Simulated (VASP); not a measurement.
# SrC2: single point with PBE

The system is SrC2.

```
CELL_PARAMETERS angstrom
-2.05715 2.05715 3.38300
2.05715 -2.05715 3.38300
2.05715 2.05715 -3.38300
ATOMIC_POSITIONS crystal
Sr 0.00000 0.00000 0.00000
C 0.41200 0.41200 0.00000
C 0.58800 0.58800 0.00000
```

* Program: VASP 6.6.1
* Task: single point
* Functional: PBE
* Potentials or basis: VASP PAW PBE potentials, release 64 (Sr_sv, C)
* Cutoff: 520 eV
* k mesh: 10 × 10 × 10
* Occupations: gaussian, width 0.02 eV
* Spin: no spin polarisation

```
Pressure               : 7.4 GPa
Largest force          : 6.734 eV/Å
Band gap on the k mesh : 1.91 eV, indirect (least direct gap 2.65 eV)
```

Forces on the atoms (eV/Å):
```
Sr   0.000  0.000  0.000
C    0.000  0.000 -6.734
C    0.000  0.000  6.734
```

Stress tensor (GPa, compression positive):
```
 0.06  0.00  0.00
 0.00  0.06  0.00
 0.00  0.00 22.07
```

Levels at points of the mesh, in eV from the valence-band top:
```csv
k point,band 5,band 6,band 7,band 8,band 9,band 10,band 11,band 12,band 13,band 14
"(0.00, 0.00, 0.00)",-12.68,-2.10,-2.03,-1.06,-1.06,3.83,3.83,4.66,5.44,6.72
"(0.50, 0.00, 0.00)",-12.18,-3.50,-2.19,-1.80,-0.28,5.26,6.39,6.48,7.07,7.28
"(0.50, 0.50, 0.00)",-12.54,-2.47,-2.00,-1.36,-0.74,1.91,6.46,7.37,8.57,8.71
"(0.50, 0.50, 0.50)",-12.56,-3.36,-1.39,-1.39,-0.02,3.43,6.10,7.34,7.46,7.46
```

Run time: 55 s on 1 thread of Intel(R) Xeon(R) 6975P-C (Granite Rapids), on a shared host, peak memory 0.26 GiB.

Caveat: the standard files for N, O and F lose accuracy on very short bonds; forces of over 1 eV/Å show positions far from the minimum, so gaps and moduli don't describe the material at rest. A k mesh can miss the band edges.
